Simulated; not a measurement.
# Structure relaxation of Be3P2

All numbers below come from DFT PBE, scalar-relativistic, plane waves, PAW. Cutoff 420 eV, Γ-centred k mesh, Gaussian smearing, no spin polarisation in the final step.

This is the end of a relaxation of cell and atoms.

```xyz
40
Lattice="-5.0964 5.0964 5.0964 5.0964 -5.0964 5.0964 5.0964 5.0964 -5.0964" Properties=species:S:1:pos:R:3 pbc="T T T"
Be    3.8318    6.3207    3.7833
Be    6.3609   -1.2244    3.7833
Be    3.7833    6.3609   -1.2244
Be    3.8318    3.8720    1.3131
Be   -1.2645    3.8720    3.7833
Be    3.8720    1.3131    3.8318
Be    6.3207    1.3131   -1.2645
Be    3.7833   -1.2645    3.8720
Be   -1.2244    3.7833    6.3609
Be    3.7833    1.2645    1.2244
Be    1.3131   -1.2645    6.3207
Be    3.8720    3.7833   -1.2645
Be    1.2645    1.2244    3.7833
Be    1.3131    3.8318    3.8720
Be    3.7833    3.8318    6.3207
Be    1.3131    1.2645   -1.2244
Be    1.2645   -1.2244    1.3131
Be    6.3207    3.7833    3.8318
Be    6.3609    1.2244    1.3131
Be    1.2244    1.3131    6.3609
Be    1.3131    6.3609    1.2244
Be    1.2244    3.7833    1.2645
Be   -1.2645    6.3207    1.3131
Be   -1.2244    1.3131    1.2645
P     0.0000    2.5482    2.6051
P     5.0964   -2.5482    2.6051
P     2.4912    5.0964    2.5482
P     5.0964    2.5482    2.4912
P     2.5482    2.4912    5.0964
P     2.4912    0.0000    7.6445
P     7.6445    2.4912    0.0000
P     2.6051    0.0000    2.5482
P    -2.5482    2.6051    5.0964
P     0.0000    5.0964    0.0000
P     2.6051    5.0964   -2.5482
P     5.0964    0.0000    0.0000
P     2.5482    2.6051    0.0000
P     0.0000    7.6445    2.4912
P     0.0000    0.0000    5.0964
P     0.0000    0.0000    0.0000
```

Formation energies are uncorrected and refer to the elements' standard structures at the same level.

(1) What space group does it have?

(2) How far does it lie from the elements in energy?

(3) Is it a metal?

Answers

(1) Ia-3 (No. 206). Conventional cell: a = 10.193 Å. Around Be lie 4 P at 2.18–2.23 Å and 4 Be at 2.58–2.61 Å; P on Wyckoff site d (12 atoms of the primitive cell) is coordinated by 6 Be at 2.18–2.23 Å; P on Wyckoff site a (4 atoms of the primitive cell) is coordinated by 6 Be at 2.20 Å.

(2) -0.251 eV/atom.

(3) No, the gap on the 4×4×4 mesh is 0.89 eV.

The final run used a 4×4×4 mesh on its 40-atom cell and 0.02 eV smearing.

Cost: 2 runs of about 3.5 core-minutes in all, on Arm Neoverse V1 (shared hosts).